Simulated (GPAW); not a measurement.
Write an ASE script for GPAW 26.7.0 that does the following.

- Task: band structure
- Functional: LDA
- Potentials or basis: the program's PAW data sets (release 1.2.1) made for this functional
- Cutoff: 600 eV
- Basis: pw
- k mesh: 6 × 6 × 3
- Occupations: fermi-dirac, width 0.05 eV
- Spin: spin-orbit coupling, no magnetisation
- Maxiter: 150
- Band path: GMKGALHA,LM,KH
- Band points: 100
- spin axis theta (degrees): 0
- spin axis phi (degrees): 0
- Soc after scf: second variation

The structure of TiSe2 lies in TiSe2.xyz:

```xyz
3
Lattice="3.5360000000 0.0000000000 0.0000000000 -1.7680000000 3.0622658278 0.0000000000 0.0000000000 0.0000000000 6.0040000000" Properties=species:S:1:pos:R:3 pbc="T T T"
Se     1.7680000002      1.0207552758      4.4717792000
Se    -0.0000000002      2.0415105520      1.5322208000
Ti     0.0000000000      0.0000000000      0.0000000000
```

The input as run:

run.py

```python
import numpy as np
from ase.dft.bandgap import bandgap
from ase.io import read, write
from ase.units import GPa
from gpaw import GPAW, PW
from gpaw.spinorbit import soc_eigenstates

atoms = read('TiSe2.xyz')

calc = GPAW(mode=PW(600),
            xc='LDA',
            kpts={'size': (6, 6, 3), 'gamma': True},
            occupations={'name': 'fermi-dirac', 'width': 0.05},
            nbands=24,
            convergence={'density': 1e-05, 'energy': 1e-05},
            maxiter=150,
            txt='gpaw.txt')
atoms.calc = calc
energy = atoms.get_potential_energy()
forces = atoms.get_forces()
stress = atoms.get_stress()
calc.write('gs.gpw')
write('result.traj', atoms)
print(f'Energy: {energy:.6f} eV')
print('Forces (eV/A):')
print(forces.round(4))
print('Stress (GPa):', (stress / GPa).round(3))
print('Fermi level:', round(calc.get_fermi_level(), 4), 'eV')
print(f'Gap: {bandgap(calc)[0]:.4f} eV, direct: {bandgap(calc, direct=True)[0]:.4f} eV')

path = atoms.cell.bandpath('GMKGALHA,LM,KH', npoints=100, eps=1e-4)
bs_calc = calc.fixed_density(kpts=path, symmetry='off', nbands=38,
                             convergence={'bands': 'CBM+6.0', 'eigenstates': 1e-6}, txt='bands.txt')
bs = bs_calc.band_structure()
bs.write('bs.json')
print(f'Gap on the path: {bandgap(bs_calc)[0]:.4f} eV')

soc = soc_eigenstates(bs_calc, theta=0, phi=0)
np.savetxt('soc_bands.dat', soc.eigenvalues(), fmt='%.4f')
mesh = soc_eigenstates('gs.gpw', theta=0, phi=0)
np.savetxt('soc_mesh.dat', mesh.eigenvalues(), fmt='%.4f')
print('Fermi level with spin-orbit coupling:', round(mesh.fermi_level, 4), 'eV')
```

Potentials or basis: the program's PAW data sets (release 1.2.1) made for this functional, pw.

Command:

```console
$ OMP_NUM_THREADS=1 python run.py
```

Results of the run:

```json
{"Pressure": "-4.8 GPa", "Largest force": "0.232 eV/Å", "Band gap along the path": "none (metal or under the smearing width)"}
```

Caveat: spin-orbit coupling was added after a scalar SCF, so levels and gaps hold it while energy, forces, pressure and moments don't; this program's spin-orbit splittings come out too wide for heavy elements.

It took 48 s on 1 thread of AMD EPYC 7B13 (Zen 3), with other jobs on the host, peak memory 0.4 GiB.
